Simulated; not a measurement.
## ScCuO$_{2}$: reading a single point

```
Cu Sc O
1.0
     3.24394    0.00000    0.00000
    -1.62197    2.80933    0.00000
     0.00000    0.00000   11.45208
Cu Sc O
2 2 4
Direct
  0.33330 0.66670 0.25000
  0.66660 0.33330 0.75000
  0.00000 0.00000 0.00000
  0.00000 0.00000 0.50000
  0.33330 0.66670 0.08984
  0.66660 0.33330 0.58984
  0.33330 0.66670 0.41016
  0.66670 0.33340 0.91016
```

Method: r2SCAN, with U_eff = 2.52 eV on Cu d (all-electron-ortho-atomic projectors), no spin polarisation; PAW, plane waves to 500 eV, 9×9×3 Γ-centred mesh, cold occupations (width 0.0205 eV), atoms fixed.

(1) What is the character of the valence top and the conduction bottom?

(2) Where is the largest force?

(3) What does the stress say?

(4) Is there a gap, and of what kind?

Origin: a database entry at a rescaled volume.

Answers

(1) Within 0.7 eV of the edges, the states project mainly on Cu d (63 %) and O p (22 %) below the gap and on Sc d (54 %) and Cu s (15 %) above it.

(2) The largest is on O5 (and as large on other atoms): 0.32 eV/Å, components (0.00, 0.00, -0.32). It makes 180° with the line to a nearest neighbour, Cu1 at 1.83 Å, pointing away from it.

(3) The pressure is -3.3 GPa (compression positive), so with the atoms held at these fractions the cell would first shrink. The principal stresses -3.7, -3.7, -2.4 GPa differ, so its shape would change too.

(4) The gap is 2.95 eV, indirect (the least direct gap found is 2.99 eV). A semilocal functional usually gives too small a gap.

Timing: the run behind this (8 atoms in its input) took 54 s (wall time) on one thread (processor not recorded). The program was a development build.
